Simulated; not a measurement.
# Sr2CuO3 (Immm): settings compared, part 2 of 2

The steps go on from the part before.

## 3. Relaxation of cell and atoms, RPBE+D4

input.yaml

```yaml
crystal:
  lattice:
    - [-1.7425, 1.956, 6.344]
    - [1.7425, -1.956, 6.344]
    - [1.7425, 1.956, -6.344]
  atoms:
    - { symbol: Sr, position: [0.8524, 0.3524, 0.5] }
    - { symbol: Sr, position: [0.1476, 0.6476, 0.5] }
    - { symbol: Cu, position: [0.5, 0.0, 0.5] }
    - { symbol: O, position: [0.0, 0.0, 0.0] }
    - { symbol: O, position: [0.654, 0.154, 0.5] }
    - { symbol: O, position: [0.346, 0.846, 0.5] }
hamiltonian:
  xc: rpbe
  pseudopotentials: { kind: paw }
  dispersion: d4
kpoints:
  mp_grid: { grid: [10, 10, 10] }
scf:
  occupations: { method: fermi_dirac, width: 0.05 }
output:
  forces: true
  stress: true
relax:
  f_tol: 0.01
  max_steps: 40
  cell: { stress_tol: 0.05 }
```

Potentials or basis: built-in PAW.

Run with:

```console
$ dft run input.yaml --threads 2 --pin off --max-ram 5120MiB --backend cpu --events-out ev --progress --plain --runs-dir out
```

Log:

```text
Warning: RAYON_NUM_THREADS=2 ignored (pool sized by the plan → 2); use --threads N
basis.fft_grid_basis auto: the FFT boxes are laid along the combinations [[1, 0, 1], [0, 1, 1], [0, 0, 1]] of the cell's own vectors, 3.912, 3.485 and 6.864 Å long. The dense box has 27×24×48 points. Along the cell's own vectors, as sized, it would have 48×48×48, 3.56 times as many. Of the 8 symmetry operations that the crystal satisfies within crystal.symmetry.tolerance (time reversal apart; of a slab, those that keep its plane) the dense box along the cell's own vectors carries 8, and the one as laid loses 6 of those. basis.fft_grid_basis: typed keeps the cell's own vectors: state it where this run's energies or levels are differenced outside the engine with another run's, or held beside a run that keeps those vectors.
Engine: dft, aarch64-unknown-linux-gnu
Pseudopotentials: kind: paw
Pseudopotential: Sr, paw, valence charge 10, recommended cutoff 420 eV (normal), Sr.paw
Pseudopotential: Cu, paw, valence charge 19, recommended cutoff 420 eV (normal), Cu.paw
Pseudopotential: O, paw, valence charge 6, recommended cutoff 420 eV (normal), O.paw
Functional definition: RPBE
  parameter kappa = 0.804
  parameter beta = 0.06672455060314922
  exchange = rpbe_x(kappa = kappa, mu = beta*pi^2/3)
  correlation = pbe_c(beta = beta)
Crystal: 6 atoms, lattice volume = 86.490 Å³
Basis set: ecut = 420 eV, 1699 PW (Γ), FFT grids on a1+a3, a2+a3, a3, exchange–correlation on 54×48×96 points (8 copies of the dense FFT grid, shifted against one another)
Bands: 35, of which v1, the nominal top of the filled ones, is band 29 counted from 1 (28 counted from 0)
Symmetry: 8 space group operations
Space group: Immm (ITA 71), of the structure as read, at distance tolerance 4.4e-5 Å
k-points: 171 of 1000
Non-local potential: Sr, projectors of the file, l = 0: 3, l = 1: 2, l = 2: 2
Non-local potential: Cu, projectors of the file, l = 0: 3, l = 1: 2, l = 2: 3, l = 3: 1
Non-local potential: O, projectors of the file, l = 0: 2, l = 1: 2, l = 2: 1
PAW form: soft (Blöchl's): semilocal exchange-correlation on the pseudo side does not see the compensation charge
PAW frozen core: Sr, regenerated for the run's functional, and the local potential with it (the file was generated under x = pbe(κ = 0.804, μ = 0.2195149727645171), c = pbe(β = 0.06672455060314922))
PAW frozen core: Cu, regenerated for the run's functional, and the local potential with it (the file was generated under x = pbe(κ = 0.804, μ = 0.2195149727645171), c = pbe(β = 0.06672455060314922))
PAW frozen core: O, regenerated for the run's functional, and the local potential with it (the file was generated under x = pbe(κ = 0.804, μ = 0.2195149727645171), c = pbe(β = 0.06672455060314922))
PAW one-centre angular grid: Sr, 110 points (default); XC on 64 Gauss nodes
PAW one-centre angular grid: Cu, 590 points (default); XC on 64 Gauss nodes
PAW one-centre angular grid: O, 110 points (default); XC on 64 Gauss nodes
Initial density: superposition of atomic densities (neutral atoms: chi_scale 0, normalization atom), corrected by the library's trained network
Initial wavefunctions: pseudopotential atomic-orbital guess
Functional: x = rpbe, c = pbe(β = 0.06672455060314922)
SCF iter   1: F=—  HF=-15446.994686 eV  |F-HF|=—  |Δ(HF+E_count)|=         —  Δρ=5.68e-3  dr2=2.52e-2  ethr=1.77e-3  ⟨swp⟩=9.1  Hψ=31513  notcnv=0  defer=19
preconditioner: auto → Resta (q_TF=auto, 2.545 Å⁻¹)  ε∞=5.0  [insulator: Δε(μ)=0.364 eV  Ē_g=13.354 eV  σ=0.050 eV  W_gap=0.94  n_scr=24 (ndim 8)  ℏωp=26.8 eV  f_vac=0.010  D(μ)=0.09/eV (n_scr^D=0)  ε∞_Penn≈5.0]
SCF iter   2: F=—  HF=-15446.996485 eV  |F-HF|=—  |Δ(HF+E_count)|=   1.80e-3  Δρ=1.96e-3  dr2=1.64e-3  ethr=4.42e-5  ⟨swp⟩=2.0  Hψ=11401  notcnv=0  defer=108
SCF iter   3: F=—  HF=-15446.996789 eV  |F-HF|=—  |Δ(HF+E_count)|=   3.04e-4  Δρ=1.14e-3  dr2=7.91e-4  ethr=2.88e-6  ⟨swp⟩=2.0  Hψ=8575  notcnv=0  defer=108
SCF iter   4: F=—  HF=-15446.997003 eV  |F-HF|=—  |Δ(HF+E_count)|=   2.14e-4  Δρ=3.38e-4  dr2=1.24e-4  ethr=1.39e-6  ⟨swp⟩=2.7  Hψ=10045  notcnv=0  defer=108
[... 130 lines left out ...]
Free energy (F): -15447.020552 eV
Harris-Foulkes:  -15447.020552 eV  (|F-HF|=3.64e-12)
Internal energy: -15447.019145 eV  (E = F + TS)
E sigma→0 (E₀):  -15447.019848 eV
Entropy (-TS):   -0.001408 eV (-0.235 meV/atom)
Fermi energy:    10.232275 eV
--- Per-component energies (eV) ---
  E_band       = -576.655913
  E_kinetic    = 1318.773443
  E_local      = -8107.394087  (includes V_loc(G=0)·N_el)
  E_nonlocal   = 931.844594
  E_hartree    = 3318.774629
  E_xc         = -663.338158
  E_vxc        = -727.389670  (∫ρ·V_xc dr)
  E_paw        = -7544.352029  (= ΣΔE_a)
  E_vpaw       = -630.047073  (= ΣTr[D̂ρ^β])
  E_aug_tail   = 0.007607  (compensation charges beyond the density's cutoff)
  E_ewald      = -4698.762462
  E_disp       = -2.333957  (pairwise vdW)
  E_core_change = -0.238724  (= ΣΔE_core)
  E_smearing   = -0.001408  (= −TS)
  E_closure    = -0.000000  (closes the sum)
  Σ components = -15447.020552   (vs F -15447.020552, Δ=0.00e0)
--- Forces (eV/Å), atoms counted from 1 ---
  atom   1  Sr     0.00000000     0.00000000    -0.00117527
  atom   2  Sr     0.00000000     0.00000000     0.00117527
  atom   3  Cu     0.00000000     0.00000000     0.00000000
  atom   4  O      0.00000000     0.00000000     0.00000000
  atom   5  O      0.00000000     0.00000000     0.00002540
  atom   6  O      0.00000000     0.00000000    -0.00002540
  max |Σ_I F_I| component: 0.00e0 eV/Å
--- Stress (GPa, compression-positive) ---
        0.004999       0.000000       0.000000
        0.000000       0.012899       0.000000
        0.000000       0.000000       0.009672
  P = ⅓ Tr σ = 0.0092 GPa (0.092 kbar)
--- Relaxed structure (8 steps of the walk, 6 accepted, 2 SCFs on fresh bases) ---
  F+E_penalty+E_count = -15447.02055233 eV   max|allowed force component| = 1.175e-3 eV/Å   (the final SCF, on the basis selected at the relaxed cell)
  cell:  # Å, volume = 88.5856 Å³
    - [-1.7572440042345914, 1.9865190516290552, 6.344223498659775]
    - [1.7572440042345914, -1.9865190516290552, 6.344223498659775]
    - [1.7572440042345914, 1.9865190516290552, -6.344223498659775]
  atoms:
    - { symbol: Sr, position: [0.8531016060393265, 0.3531016060393265, 0.5] }
    - { symbol: Sr, position: [0.14689839396067333, 0.6468983939606732, 0.49999999999999994] }
    - { symbol: Cu, position: [0.5, 1.3453248345332128e-19, 0.5] }
    - { symbol: O, position: [7.120915907981285e-22, 7.120915907981359e-22, -7.47006736397526e-36] }
    - { symbol: O, position: [0.6549936242053911, 0.15499362420539112, 0.5] }
    - { symbol: O, position: [0.34500637579460885, 0.8450063757946089, 0.5] }
```

It took 2.5 min on 2 threads of Arm Neoverse V1, shared host; peak memory 0.65 GiB.

Results:

```yaml
Free_energy: -15447.0206 eV
Relaxed_volume: 14.76 Å³/atom
Relaxed_cell: a = 6.876 Å, b = 6.876 Å, c = 6.876 Å, α = 150.39°, β = 146.42°, γ = 45.37°
Space_group_after_relaxing_to_0.05_Å: Immm (No. 71)
Energy_gained_by_relaxing: 3.9 meV/atom
Ionic_steps: 8
Pressure_after_relaxing: 0.0 GPa
```

The path:
| step | energy change (eV) | largest force (eV/Å) | volume (Å³) |
| --- | --- | --- | --- |
| 1 | 0.0000 | 0.2422 | 86.49 |
| 2 | -0.0176 | 0.0235 | 88.31 |
| 3 | -0.0176 | 0.0191 | 88.53 |
| 4 | -0.0180 | 0.0032 | 88.47 |
| 5 | -0.0180 | 0.0001 | 88.49 |
| 6 | -0.0236 | 0.0003 | 88.49 |
| 7 | -0.0234 | 0.0013 | 88.59 |
| 8 | -0.0236 | 0.0012 | 88.59 |

Final structure:
```xyz
6
Lattice="-1.7572 1.9865 6.3442 1.7572 -1.9865 6.3442 1.7572 1.9865 -6.3442" Properties=species:S:1:pos:R:3 pbc="T T T"
Sr    0.0000    1.9865    4.4803
Sr    1.7572    0.0000    1.8639
Cu    0.0000    1.9865    0.0000
O     0.0000    0.0000    0.0000
O     0.0000    1.9865    1.9666
O     1.7572    0.0000    4.3776
```

Caveat: the plane-wave basis is chosen anew once the cell has moved, so the energies of steps on either side of that aren't comparable; the pressure holds a Pulay correction of +0.4 GPa for the finite cutoff; the run has no spin polarisation; the PAW data sets come from PBE, with cores solved anew for the run's functional, which leaves a small shift of forces and pressure. Zero-point motion and thermal expansion aren't in these numbers.

## 4. Single point, PBE

input.yaml: that of step 3 with these lines changed.

```diff
@@ -13,5 +13,4 @@
 hamiltonian:
-  xc: rpbe
+  xc: pbe
   pseudopotentials: { kind: paw }
-  dispersion: d4
 kpoints:
@@ -20,2 +19,4 @@
   occupations: { method: fermi_dirac, width: 0.05 }
+basis:
+  ecutwfc: "350 eV"
 output:
@@ -23,5 +24,2 @@
   stress: true
-relax:
-  f_tol: 0.01
-  max_steps: 40
-  cell: { stress_tol: 0.05 }
+  eigenvalues: true
```

Run with:

```console
$ dft run input.yaml --threads 2 --pin off --max-ram 5120MiB --backend cpu --events-out ev --progress --plain --runs-dir out
```

Run time: 12 s. Hardware: 2 threads of Arm Neoverse V1, shared host; peak memory 0.54 GiB.

The run converged. Its results:

* Free energy: -15420.6649 eV
* Pressure: 3.0 GPa
* Largest force: 0.166 eV/Å
* Band gap on the k mesh: none (metal or under the smearing width)

Forces in eV/Å, atoms in the order of the input:
```
Sr   0.000  0.000  0.117
Sr   0.000  0.000 -0.117
Cu   0.000  0.000  0.000
O    0.000  0.000  0.000
O    0.000  0.000  0.166
O    0.000  0.000 -0.166
```

Stress tensor (GPa, compression positive):
```
3.14 0.00 0.00
0.00 3.91 0.00
0.00 0.00 1.98
```

Levels at points of the mesh, in eV from the Fermi level:
| k point | band 25 | band 26 | band 27 | band 28 | band 29 | band 30 | band 31 | band 32 | band 33 | band 34 |
| --- | --- | --- | --- | --- | --- | --- | --- | --- | --- | --- |
| (0.00, 0.00, 0.00) | -1.93 | -1.76 | -1.59 | -1.47 | -1.39 | 1.61 | 3.08 | 3.80 | 5.50 | 5.53 |
| (0.00, 0.00, -0.50) | -2.06 | -1.52 | -1.49 | -1.33 | 0.81 | 1.12 | 4.28 | 4.84 | 6.27 | 6.48 |
| (0.00, -0.50, 0.00) | -2.43 | -2.07 | -1.96 | -1.94 | -1.15 | 3.41 | 5.25 | 5.39 | 6.00 | 6.21 |
| (0.00, -0.50, -0.50) | -2.10 | -1.66 | -1.39 | -1.33 | 0.70 | 4.41 | 4.72 | 5.10 | 5.20 | 6.34 |
| (-0.50, -0.50, -0.50) | -2.08 | -1.99 | -1.47 | -1.38 | -1.26 | 2.25 | 3.77 | 3.85 | 4.84 | 5.12 |

Caveat: the pressure holds a Pulay correction of +4.6 GPa for the finite cutoff; an odd number of electrons without spin polarisation forces a metal; a magnetic or distorted state may lie lower; the run has no spin polarisation; semilocal functionals often make such compounds metallic where correlation or magnetic order opens a gap, which also shifts bond lengths; the cutoff lies under the one recommended for these potentials. With open d or f shells a metallic result of PBE can be an artefact of self-interaction; +U or a hybrid may open a gap.

## 5. The runs side by side

| task | level | cell | cutoff (eV) | gap on the mesh (eV) | pressure (GPa) | relaxed volume (Å³/atom) |
| --- | --- | --- | --- | --- | --- | --- |
| relaxation of cell and atoms | PBE+D4 | relaxed | 420 | none | 0.0 | 14.52 |
| relaxation of cell and atoms | RPBE+D4 | relaxed | 420 | - | 0.0 | 14.76 |
| single point | PBE | as given | 350 | none | 3.0 | - |

Alike in all rows: potentials or basis built-in PAW; no spin polarisation; k mesh 10 × 10 × 10; smearing fermi-dirac 0.05 eV.

Caveats: the run has no spin polarisation; the plane-wave basis is chosen anew once the cell has moved, so the energies of steps on either side of that aren't comparable (some runs); an odd number of electrons without spin polarisation forces a metal (some runs); a magnetic or distorted state may lie lower (some runs); semilocal functionals often make such compounds metallic where correlation or magnetic order opens a gap, which also shifts bond lengths (some runs); pairwise dispersion overbinds metals, which lowers pressure and volume (some runs); the PAW data sets come from PBE, with cores solved anew for the run's functional, which leaves a small shift of forces and pressure (some runs).

Total energies depend on the potentials used, so only differences within one code and one set of settings carry meaning.
